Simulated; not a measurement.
All numbers below come from DFT PBE+D3(BJ), scalar-relativistic, plane waves, PAW. Settings: cutoff 420 eV, Γ-centred meshes spaced at most about 0.3 Å⁻¹ (2π included), Gaussian smearing. No spin polarisation.

All energies are static (0 K, no zero-point motion).

Task: Order these relaxed structures of SnO2 by energy, lowest first, with the energy over the lowest of them.
A.

```
CELL_PARAMETERS angstrom
3.02327 0.00000 0.00000
0.00000 4.96467 0.00000
0.00000 0.00000 5.97696
ATOMIC_POSITIONS crystal
Sn 0.50000 0.50000 0.00000
O 0.00000 0.50000 0.77572
O 0.00000 0.50000 0.22428
```

B.

```
CELL_PARAMETERS angstrom
3.21639 0.00000 0.00000
-1.60819 2.78547 0.00000
0.00000 0.00000 4.59427
ATOMIC_POSITIONS crystal
Sn 0.00000 0.00000 0.50000
O 0.33333 0.66667 0.71998
O 0.66667 0.33333 0.28002
```

Result: B (0 meV/atom), A (773 meV/atom). Forms: B cadmium iodide type, P-3m1; A Pmmm. Counting O atoms around Sn (those within 1.25 times the shortest such distance or 1.15 times the sum of covalent radii): B has Sn 6; A has Sn 4. Both come from invented guesses. The lowest form computed isn't among them: it has the rutile type, space group P4_2/mnm (No. 136), 12.4 Å³/atom, is reached from a Materials Project cell and lies 191 meV/atom below the best shown.

Cells relaxed within their symmetry can be saddle points. Some structure types and database cells were kept out of the candidates from the start, so a known form may be missing.
